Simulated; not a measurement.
BaO under changes of volume

One of the cells (21.008 Å³/atom); the others are scaled copies at fixed shape and fractional positions:

```
Ba O
1.0
     3.81863    0.00000    0.00000
    -1.90932    3.30703    0.00000
     0.00000    0.00000    6.65420
Ba O
2 2
Direct
  0.66667 0.33333 0.75000
  0.33333 0.66667 0.25000
  0.00000 0.00000 0.00000
  0.00000 0.00000 0.50000
```

The cell comes from a database or a generator and needn't be the stable form of this composition.

```yaml
Program: an electronic-structure code
Functional: LDA
Potentials_or_basis: built-in PAW
Cutoff: "420 eV (not typed: the program's choice for these potentials)"
k_mesh: 8 × 8 × 4
Occupations: fermi-dirac, width 0.05 eV
Spin: no spin polarisation
```

```tsv
volume (Å³/atom)	energy over the lowest point (meV/atom)	pressure (GPa)	gap on the mesh (eV)
19.747	0.00	-2.2	2.41
20.168	7.60	-3.7	2.42
20.588	18.98	-5.0	2.41
21.008	33.64	-6.2	2.40
21.428	51.20	-7.2	2.39
21.848	71.36	-8.1	2.38
22.268	?	?	?
```

Q: What does the run at 22.268 Å³/atom give?

A: Energy over the lowest point 93.83 meV/atom; pressure -9.0 GPa; gap on the mesh 2.37 eV.

Worked out: A Birch-Murnaghan fit of order 3 (a polynomial in V^(-2/3)) to the other rows has its minimum at 19.24 Å³/atom, just outside them, with B0 = V·E''(V) = 87 GPa and B' = 4.8 at fixed shape and positions, which overstates the stiffness. It gives 93.75 meV/atom at 22.268 Å³/atom, against the run's 93.83, and -dE/dV = -8.9 GPa, against -9.0. A parabola through the other rows of the gap, of slope -0.995 eV per unit of ln V there, extrapolates to 2.36 eV, against the run's 2.37.

Energies are extrapolated to zero smearing.

Caveats: spin-orbit coupling is left out, which moves the levels of the heavy elements; the PAW data sets come from PBE, with cores solved anew for the run's functional, which leaves a small shift of forces and pressure.

A mesh can miss the band edges.

Run times: 7 timed runs behind this (LDA single point; inputs of 4 atoms) took 1.9 to 2.5 s of wall time each (median 2 s), on one thread of Intel Xeon at 2.3 GHz. Launch command: `dft run input.yaml --threads 1 --pin off --max-ram 3584MiB --backend cpu --events-out ev --progress --plain --runs-dir out`. The hosts were shared, so the times are rough. The program was a development build.
